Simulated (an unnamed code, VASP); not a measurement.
Two plane-wave programs on Ag2O

```
Ag O
1.0
     4.71800    0.00000    0.00000
     0.00000    4.71800    0.00000
     0.00000    0.00000    4.71800
Ag O
4 2
Direct
  0.75000 0.25000 0.75000
  0.75000 0.75000 0.25000
  0.25000 0.75000 0.75000
  0.25000 0.25000 0.25000
  0.50000 0.50000 0.50000
  0.00000 0.00000 0.00000
```

Alike in both runs: task relaxation of cell and atoms; functional RPBE; k mesh 5 × 5 × 5; occupations fermi-dirac, width 0.05 eV; no spin polarisation.

|  | VASP | unnamed code |
| --- | --- | --- |
| version | VASP 6.6.1 | unnamed code |
| potentials or method | VASP PAW PBE potentials, release 64 (Ag, O) | unnamed-code PAW |
| plane-wave cutoff (eV) | 600 | 420 |
| valence electrons in the cell | 56 | 88 |

VASP gave:

```
gap on the k mesh at the Fermi level, each at its own relaxed structure (eV) : none
relaxed volume (Å³/atom)                                                     : 19.55
relaxed cell length with the largest relative difference (Å)                 : 4.895
energy change over the relaxation (meV/atom)                                 : -48
```

Q: Which values does the unnamed code return?

A: gap on the k mesh at the Fermi level, each at its own relaxed structure (eV): none; relaxed volume (Å³/atom): 19.59; relaxed cell length with the largest relative difference (Å): 4.898; energy change over the relaxation (meV/atom): -50.

A gap of «none» marks a metal or a gap that the smearing closes. The two sets of potentials don't hold the same shells in valence.

Caveats: the PAW data sets were made with another functional, which shifts forces and pressure a little (VASP); the plane-wave basis is chosen anew once the cell has moved, so the energies of steps on either side of that aren't comparable (unnamed code); the PAW data sets come from PBE, with cores solved anew for the run's functional, which leaves a small shift of forces and pressure (unnamed code). Zero-point motion and thermal expansion aren't in these numbers. RPBE and its kin give volumes clearly too large for solids.

How long it took:

- unnamed code: 14 s of wall time on 2 threads of an Intel Xeon Platinum 8488C (Sapphire Rapids), started by `dft run input.yaml --threads 2 --pin off --max-ram 5632MiB --backend cpu --events-out ev --progress --plain --runs-dir out`.

Each time is that of a single run on a shared host, so it is rough. The unnamed code's time covers its whole relaxation, of 7 steps. The unnamed code was a development build. These times show the scale of the cost.
